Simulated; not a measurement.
# Nb3B4 (Immm) in the unnamed code: band structure with HSE06

Aim: the band structure of Nb3B4 with HSE06.

Program: the unnamed code. These are calculated values, not measurements. Logs are shortened: lines on timing, memory, paths and dates and some standing lists are left out, and cuts for length are marked.

## (1) The structure

It takes space group Immm (No. 71, orthorhombic). The conventional cell has a = 3.137 Å, b = 3.305 Å, c = 14.820 Å, α = 90.00°, β = 90.00°, γ = 90.00°. Around Nb (site symmetry mmm) lie 12 B at 2.42 to 2.47 Å. Nb (site symmetry mm2) is surrounded by 6 B at 2.42 to 2.47 Å. B (site symmetry mm2) has 2 B at 1.86 Å as nearest neighbours. Around B (site symmetry mm2) lie 3 B at 1.66 to 1.86 Å.

## (2) Band structure, HSE06

The input, input:

```
crystal:
  lattice:
    - [-1.5685, 1.6525, 7.41]
    - [1.5685, -1.6525, 7.41]
    - [1.5685, 1.6525, -7.41]
  atoms:
    - { symbol: Nb, position: [0.0, 0.5, 0.5] }
    - { symbol: Nb, position: [0.82, 0.82, 0.0] }
    - { symbol: Nb, position: [0.18, 0.18, 0.0] }
    - { symbol: B, position: [0.624, 0.624, 0.0] }
    - { symbol: B, position: [0.376, 0.376, 0.0] }
    - { symbol: B, position: [0.556, 0.056, 0.5] }
    - { symbol: B, position: [0.444, 0.944, 0.5] }
hamiltonian:
  xc: hse06
  pseudopotentials: { kind: paw }
kpoints:
  mp_grid: { grid: [8, 8, 8] }
  band_path:
    path:
      - [[0.0, 0.0, 0.0], [-0.2612014086, 0.2612014086, 0.2612014086], [-0.4987681053, 0.4987681053, 0.0236347119], [-0.5, 0.5, 0.0], [-0.75, 0.25, 0.25], [-0.5, 0.0, 0.5], [-0.7387985914, -0.2612014086, 0.7387985914], [-0.5, -0.5, 0.5], [0.0, 0.0, 0.0], [-0.2624333033, 0.2624333033, -0.2624333033], [-0.5, 0.0, 0.0], [-0.75, 0.25, 0.25]]
      - [[-0.5012318947, 0.5012318947, -0.0236347119], [-0.2624333033, 0.2624333033, -0.2624333033]]
      - [[-0.7375666967, -0.2624333033, 0.2624333033], [-0.5, -0.5, 0.5]]
    npoints: 4
scf:
  occupations: { method: fermi_dirac, width: 0.05 }
  n_extra_bands: 17
output:
  forces: true
  stress: true
  eigenvalues: true
  fatbands: false
```

Potentials or basis: unnamed-code PAW.

Standard output:

```text
Warning: output.stress: scf.convergence.dr2_threshold = 1e-7 eV (the SCF's general default) is looser than the 7e-10 eV advised for a printed stress (1e-10 eV for each atom of the cell: 7). What an SCF threshold leaves in a stress goes as its square root, and in the free energy as the threshold itself, and one threshold admits the most on a small cell: of the crystals measured, under no hybrid functional and no lock of the moments, on runs that ended without the residual-converged pass, on stresses that held no estimate of that error, the worst erred by over 100 MPa in a component at 1e-7 eV an atom and by under 5 at 1e-10. Set scf.convergence.dr2_threshold to 7e-10 eV or tighter. The threshold is an SCF's pass mark: one that does not reach it within its budget of iterations ends unconverged, or closes short of it on a stop that the run arms, and scf.convergence.dr2_threshold's page says what that costs each kind of run
Warning: output.stress: scf.exx.energy_threshold = 1e-6 eV is looser than the 7e-8 eV advised for a stress under a hybrid functional (1e-8 eV for each atom of the cell: 7). Every SCF of the exchange loop can meet its threshold on dr2 while the loop round them stops early: no threshold on dr2 bounds what that leaves in the stress. Set scf.exx.energy_threshold to 7e-8 eV or tighter. The threshold is the loop's pass mark: a loop that does not reach it within its budget of cycles ends unconverged, and scf.exx.energy_threshold's page has the law
basis.fft_grid_basis auto: the FFT boxes are laid along the combinations [[1, 0, 1], [0, 1, 1], [0, 0, 1]] of the cell's own vectors, 3.305, 3.137 and 7.752 Å long. The dense box has 24×24×54 points. Along the cell's own vectors, as sized, it would have 54×54×54, 5.06 times as many. Of the 8 symmetry operations that the crystal satisfies within crystal.symmetry.tolerance (time reversal apart; of a slab, those that keep its plane) the dense box along the cell's own vectors carries 8, and the one as laid loses 6 of those. basis.fft_grid_basis: typed keeps the cell's own vectors: state it where this run's energies or levels are differenced outside the engine with another run's, or held beside a run that keeps those vectors.
scf.n_extra_bands = 17 over 26 filled bands (N_el = 51.0): the run solves 43 bands
GPUs: using 1 of 1 available (devices: 1).
Engine: dft, x86_64-unknown-linux-gnu
Pseudopotentials: kind: paw
Pseudopotential: Nb, paw, valence charge 13, recommended cutoff 420 eV (normal), Nb.paw
Pseudopotential: B, paw, valence charge 3, recommended cutoff 420 eV (normal), B.paw
Functional definition: HSE06
  parameter a = 0.25
  parameter omega = 0.11/bohr
  exchange = pbe_x - a*pbe_x_sr(omega) + a*exact_x_sr(omega)
  correlation = pbe_c
device memory: the entry about to start is reckoned to put 2.6 GiB on a device that reports 33.7 GiB free (of which the cap on the GPU budget leaves the run 18.0 GiB)
GPU FFT provider: cuFFT
GPU libraries: cuBLAS 13.8.2, cuFFT 12.4.0, cuSOLVER 12.3.4
Crystal: 7 atoms, lattice volume = 76.825 Å³
Basis set: ecut = 420 eV, 1497 PW (Γ), FFT grids on a1+a3, a2+a3, a3, exchange–correlation on 48×48×108 points (8 copies of the dense FFT grid, shifted against one another)
Bands: 43, of which v1, the nominal top of the filled ones, is band 26 counted from 1 (25 counted from 0)
Symmetry: 8 space group operations
Space group: Immm (ITA 71), of the structure as read, at distance tolerance 4.3e-5 Å
k-points: 95 of 512
Non-local potential: Nb, projectors of the file, l = 0: 3, l = 1: 2, l = 2: 2, l = 3: 1
Non-local potential: B, projectors of the file, l = 0: 2, l = 1: 2, l = 2: 1
PAW form: soft (Blöchl's): semilocal exchange-correlation on the pseudo side does not see the compensation charge
PAW frozen core: Nb, regenerated for the run's functional, and the local potential with it (the file was generated under x = pbe(κ = 0.804, μ = 0.2195149727645171), c = pbe(β = 0.06672455060314922))
PAW frozen core: B, regenerated for the run's functional, and the local potential with it (the file was generated under x = pbe(κ = 0.804, μ = 0.2195149727645171), c = pbe(β = 0.06672455060314922))
PAW one-centre angular grid: Nb, 590 points (default); XC on 64 Gauss nodes
PAW one-centre angular grid: B, 110 points (default); XC on 64 Gauss nodes
Initial density: superposition of atomic densities (neutral atoms: chi_scale 0, normalization atom), corrected by the library's trained network
Initial wavefunctions: pseudopotential atomic-orbital guess
GPU buffer pool allocated for 31104 grid points (all kernels)
GPU transforms: local potential and band sums: pruned to the plane-wave sphere, on 24×24×54
Functional: x = pbe(κ = 0.804, μ = 0.2195149727645171), c = pbe(β = 0.06672455060314922), warm-up for x = pbe(κ = 0.804, μ = 0.2195149727645171) + 0.25 (exact − pbe) at short range (hse, ω = 0.20786987370883472 Å⁻¹), c = pbe(β = 0.06672455060314922); HSE06 as pw.x's `hse` composes it (authors' and Libxc's form: `xc: wpbeh`)
SCF iter   1: F=—  HF=-14285.502380 eV  |F-HF|=—  |Δ(HF+E_count)|=         —  Δρ=4.18e-3  dr2=3.29e-2  ethr=1.77e-3  ⟨swp⟩=6.7  Hψ=16817  notcnv=0
preconditioner: auto → Kerker (q_TF=auto, 2.548 Å⁻¹)  [metal: Δε(μ)=0.026 eV  Ē_g=9.767 eV  σ=0.050 eV  W_gap=0.13  n_scr=22 (ndim 8)  ℏωp=22.0 eV  f_vac=0.000  D(μ)=2.77/eV (n_scr^D=22)]
SCF iter   2: F=—  HF=-14285.500007 eV  |F-HF|=—  |Δ(HF+E_count)|=   2.37e-3  Δρ=2.40e-3  dr2=1.47e-2  ethr=6.45e-5  ⟨swp⟩=3.8  Hψ=7826  notcnv=0  defer=73
iter 3 solved again at ethr=8.09e-7 eV; its pass at ethr=2.88e-5 eV (dr2=4.12e-4 eV) is discarded
SCF iter   3: F=—  HF=-14285.498238 eV  |F-HF|=—  |Δ(HF+E_count)|=   1.77e-3  Δρ=3.88e-4  dr2=4.12e-4  ethr=8.09e-7  ⟨swp⟩=3.0  Hψ=14700  notcnv=0  defer=1
SCF iter   4: F=—  HF=-14285.498183 eV  |F-HF|=—  |Δ(HF+E_count)|=   5.52e-5  Δρ=6.13e-5  dr2=9.00e-6  ethr=8.07e-7  ⟨swp⟩=2.1  Hψ=6595  notcnv=0  defer=1
[... 35 lines left out ...]
preconditioner: auto → Kerker (q_TF=auto, 2.548 Å⁻¹)  [metal: Δε(μ)=0.020 eV  Ē_g=11.195 eV  σ=0.050 eV  W_gap=0.10  n_scr=22 (ndim 8)  ℏωp=22.0 eV  f_vac=0.000  D(μ)=2.29/eV (n_scr^D=16)]
SCF iter   2: F=—  HF=-14292.434339 eV  |F-HF|=—  |Δ(HF+E_count)|=   1.64e-7  Δρ=1.70e-5  dr2=2.91e-7  ethr=3.93e-9  ⟨swp⟩=2.4  Hψ=6615  notcnv=0
SCF iter   3: F=—  HF=-14292.434340 eV  |F-HF|=—  |Δ(HF+E_count)|=   5.67e-7  Δρ=8.77e-6  dr2=1.09e-7  ethr=3.29e-10  ⟨swp⟩=5.0  Hψ=8271  notcnv=0  defer=45
SCF iter   4: F=—  HF=-14292.434340 eV  |F-HF|=—  |Δ(HF+E_count)|=   1.56e-8  Δρ=1.99e-6  dr2=7.61e-9  ethr=1.78e-10  ⟨swp⟩=2.8  Hψ=6747  notcnv=0
SCF iter   5: F=—  HF=-14292.434340 eV  |F-HF|=—  |Δ(HF+E_count)|=   2.32e-8  Δρ=1.73e-6  dr2=1.44e-9  ethr=4.18e-12  ⟨swp⟩=5.3  Hψ=11856  notcnv=0  defer=59
SCF iter   6: F=—  HF=-14292.434340 eV  |F-HF|=—  |Δ(HF+E_count)|=  4.64e-10  Δρ=8.38e-7  dr2=4.31e-10  ethr=1.89e-12  ⟨swp⟩=4.6  Hψ=7221  notcnv=0  defer=82
SCF iter   7: F=-14292.434340 eV  HF=-14292.434340 eV  |F-HF|=2.36e-11  |Δ(HF+E_count)|=  8.19e-11  Δρ=1.80e-7  dr2=5.79e-11  ethr=1.00e-12  ⟨swp⟩=2.0  Hψ=6566  notcnv=0
SCF 3 converged in 7 iterations: F = -14292.434340 eV  dr2 = 5.79e-11
  Residual-converged pass: ⟨swp⟩=3.0  Hψ=7307  notcnv=0  max |occ|·‖R‖ = 2.7e-7 eV (tolerance 2.7e-7 eV)  dr2=5.78e-11  dr2_onsite=1.85e-13  max |Δocc| = 2.9e-13
hybrid outer 2: dexx = +6.802e-7 eV, tail = 5.41e-9 eV, Δε = 1.87e-3 eV (about 3.14e-5 eV left of the loop's levels), ΔF = 5.04e-3 eV/Å (tail 3.96e-4)
device memory: the entry about to start is reckoned to put 0.9 GiB on a device that reports 39.0 GiB free (of which the cap on the GPU budget leaves the run 18.0 GiB)
NSCF: frozen V_eff on 55 k-points, pencils in batches of 32, up to order 192
hybrid SCF converged: 2 outer / 14 inner (+7 warm-up), last move |dexx| = 6.80e-7 eV, tail = 5.41e-9 eV
Stability not checked: this state was not tested for a lower state beside it, because the functional holds exact exchange (a hybrid, or Hartree-Fock), whose exchange loop this test does not read (fock_operator; see scf.lower_state_search)
Free energy (F): -14292.434340 eV
Frozen-core exchange: fock
Harris-Foulkes:  -14292.434340 eV  (|F-HF|=2.36e-11)
Internal energy: -14292.415835 eV  (E = F + TS)
E sigma→0 (E₀):  -14292.425087 eV
Entropy (-TS):   -0.018505 eV (-2.644 meV/atom)
Fermi energy:    17.255029 eV
--- Per-component energies (eV) ---
  E_band       = -244.323162
  E_kinetic    = 1374.123020
  E_local      = -2187.240115  (includes V_loc(G=0)·N_el)
  E_nonlocal   = 392.690997
  E_hartree    = 691.328699
  E_xc         = -529.877675
  E_vxc        = -634.656300  (∫ρ·V_xc dr)
  E_exx        = -129.925722  (= α·E_x^exact, valence–valence)
  E_paw        = -9535.461464  (= ΣΔE_a)
  E_vpaw       = -312.047052  (= ΣTr[D̂ρ^β])
  E_aug_tail   = 0.000014  (compensation charges beyond the density's cutoff)
  E_ewald      = -4366.750646
  E_core_change = -1.302941  (= ΣΔE_core)
  E_smearing   = -0.018505  (= −TS)
  E_closure    = -0.000000  (closes the sum)
  Σ components = -14292.434340   (vs F -14292.434340, Δ=-1.82e-12)
--- Forces (eV/Å), atoms counted from 1 ---
  atom   1  Nb     0.00000000     0.00000000     0.00000000
  atom   2  Nb     0.00000000    -0.00000000    -0.38707027
  atom   3  Nb     0.00000000     0.00000000     0.38707027
  atom   4  B      0.00000000     0.00000000     0.47848100
  atom   5  B      0.00000000    -0.00000000    -0.47848100
  atom   6  B      0.00000000     0.00000000     2.77915373
  atom   7  B      0.00000000    -0.00000000    -2.77915373
  max |Σ_I F_I| component: 4.44e-16 eV/Å
--- Stress (GPa, compression-positive) ---
       -7.924737       0.000000      -0.000000
        0.000000     -10.845671      -0.000000
       -0.000000      -0.000000     -18.368970
  P = ⅓ Tr σ = -12.3798 GPa (-123.798 kbar)
--- Band table (eV; the first three rows and the last of 95) ---
  k-point 0: bands = ["-42.3429", "-41.9643", "-41.8679", "-17.1946", "-17.0847", "-16.8980", "-16.8616", "-16.5812", "-16.4016", "-16.3638", "-16.3617", "-16.2087", "2.1533", "5.2680", "7.0632", "11.3187", "12.2492", "12.5150", "13.1458", "13.1940", "13.4026", "13.4591", "13.6192", "14.7071", "17.9188", "18.1430", "18.6792", "18.7857", "19.1324", "19.8024", "19.9968", "20.2334", "20.4449", "20.7345", "20.8296", "22.0492", "23.0519", "23.5613", "24.4127", "24.4682", "25.2544", "25.6135", "25.6594"]
  k-point 1: bands = ["-42.3319", "-41.9480", "-41.8655", "-17.1810", "-17.1341", "-16.9961", "-16.8129", "-16.6309", "-16.4629", "-16.4129", "-16.3448", "-16.2853", "2.6501", "5.4295", "7.5860", "11.1367", "11.3776", "11.9224", "12.3292", "12.9280", "13.3551", "14.2016", "14.4539", "14.8299", "16.7616", "17.7337", "18.1995", "18.2945", "18.4258", "18.9775", "20.1454", "20.4772", "20.8824", "22.0462", "22.1525", "22.7395", "22.9720", "24.0314", "24.4748", "24.7310", "25.4742", "26.4171", "26.8626"]
  k-point 2: bands = ["-42.3053", "-41.9084", "-41.8597", "-17.2471", "-17.1696", "-17.1419", "-16.7793", "-16.7359", "-16.5525", "-16.5269", "-16.4335", "-16.3754", "3.7891", "5.8783", "8.0820", "10.2103", "10.4283", "11.1191", "12.3952", "12.8738", "12.9819", "13.3756", "14.6411", "14.6467", "14.8671", "18.2561", "18.3530", "18.8932", "19.2689", "19.2976", "20.3630", "20.6555", "21.2884", "22.7839", "22.9261", "23.2038", "23.6198", "24.2918", "25.1255", "26.2434", "26.8573", "27.7476", "27.9050"]
  k-point 94: bands = ["-42.3422", "-41.9680", "-41.8649", "-17.2863", "-17.0864", "-16.8644", "-16.6661", "-16.5752", "-16.5028", "-16.3895", "-16.3681", "-16.2180", "2.2754", "4.7822", "7.6069", "11.1988", "12.5673", "12.7002", "12.8356", "13.1770", "13.1880", "13.2828", "13.3281", "15.3658", "17.8520", "18.2312", "18.3479", "18.5842", "18.9182", "19.9165", "19.9367", "20.1370", "20.2658", "20.4681", "21.7225", "22.8015", "22.9159", "23.5582", "23.7706", "24.0567", "24.5453", "26.3241", "26.9939"]
```

Wall time 10 min (1 × NVIDIA H100 80GB HBM3 with 2 threads of AMD EPYC 7R13 (Zen 3), shared host); peak memory 8.8 GiB.

What came out:

- Free energy: -14292.4343 eV
- Pressure: -12.4 GPa
- Largest force: 2.779 eV/Å
- Band gap on the k mesh: none (metal or under the smearing width)

Forces on the atoms (eV/Å):
```
Nb   0.000  0.000  0.000
Nb   0.000  0.000 -0.387
Nb   0.000  0.000  0.387
B    0.000  0.000  0.478
B    0.000  0.000 -0.478
B    0.000  0.000  2.779
B    0.000  0.000 -2.779
```

Levels at the corners of the path, in eV from the Fermi level:
```tsv
point	band 23	band 24	band 25	band 26	band 27	band 28
Γ	-3.64	-2.55	0.66	0.89	1.42	1.53
X	-2.97	-2.87	-1.03	-0.46	-0.14	0.92
L	-4.07	-1.72	-1.57	2.70	3.10	3.33
T	-4.08	-1.71	-1.54	2.94	2.97	3.34
W	-4.08	-1.73	-1.51	2.94	3.06	3.24
R	-3.07	-2.74	-1.23	-0.34	0.29	0.33
X1	-2.97	-2.87	-1.03	-0.46	-0.14	0.92
Z	-3.93	-1.89	0.60	0.98	1.09	1.33
Γ	-3.64	-2.55	0.66	0.89	1.42	1.53
Y	-2.44	-1.17	-1.15	-1.02	-0.33	1.64
S	-2.45	-1.64	-1.30	-0.48	-0.18	1.19
W	-4.08	-1.73	-1.51	2.94	3.06	3.24
L1	-4.07	-1.72	-1.57	2.70	3.10	3.33
Y	-2.44	-1.17	-1.15	-1.02	-0.33	1.64
Y1	-2.44	-1.17	-1.15	-1.02	-0.33	1.64
Z	-3.93	-1.89	0.60	0.98	1.09	1.33
```

Caveat: the PAW data sets come from PBE, with cores solved anew for the run's functional, which leaves a small shift of forces and pressure; forces of over 1 eV/Å show positions far from the minimum, so gaps and moduli don't describe the material at rest; the thresholds are loose for stress.
